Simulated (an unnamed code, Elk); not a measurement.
# Spin–orbit splittings in BeS

```
Be S
1.0
     0.00000    2.42500    2.42500
     2.42500    0.00000    2.42500
     2.42500    2.42500    0.00000
Be S
1 1
Cartesian
  0.0000 0.0000 0.0000
  3.6375 3.6375 3.6375
```

Atoms are numbered in the order listed.

The cell is COD entry 9008836, as deposited and not checked against the literature; nothing was relaxed. It is an old determination, and later ones may differ.

Methods: DFT, PBE, all-electron APW+lo, Dirac cores, scalar-relativistic bands (Elk 11.2.3 with local patches); DFT, PBE, all-electron APW+lo, Dirac cores, scalar-relativistic bands with second-variational spin-orbit coupling (Elk 11.2.3 with local patches).

Sampling and basis: a Γ-centred 9×9×9 k mesh, Fermi–Dirac smearing of 0.0272 eV, R·Kmax = 8 on the mean sphere radius, lmax = 10, no spin polarisation; Elk's stock basis has no local orbital for empty d or f shells, so empty levels can lie too high; the unnamed code's LAPW agrees with Elk's plain run of this crystal within 0.15 eV in the gap (where the two part, Elk's levels and gaps are left out).

Levels between -8 and 5 eV, each run counted from its own valence-band top. Scalar levels are listed once for both spins; with the coupling every spinor state is counted. Levels near the edges of the range can cross them.

Task: At Γ (0.000, 0.000, 0.000) the scalar-relativistic levels are 0.00 (×3). What are they with spin–orbit coupling?

Result: -0.10 (×2), 0.00 (×4).

Task: At L (0.000, 0.000, 0.500) the scalar-relativistic levels are -5.79, -1.03 (×2). What are they with spin–orbit coupling?

Result: -5.82 (×2), -1.09 (×2), -1.04 (×2).

Task: At W (-0.500, -0.250, 0.250) the scalar-relativistic levels are -4.25, -3.87, -3.34. What are they with spin–orbit coupling?

Result: -4.30, -4.27, -3.92, -3.88, -3.38 (×2).

Task: Without the coupling the gap is 3.12 eV, indirect from Γ to X (-0.5, -0.5, 0). And with it?

Result: 3.09 eV, indirect from Γ to X (-0.5, -0.5, 0).

Wall-clock times with 2 atoms in the input: unnamed code, 6 s on one thread of Intel Xeon 6975P-C (Granite Rapids). Time covers all that its run computed. Some hosts were shared, and the unnamed code was a development build.
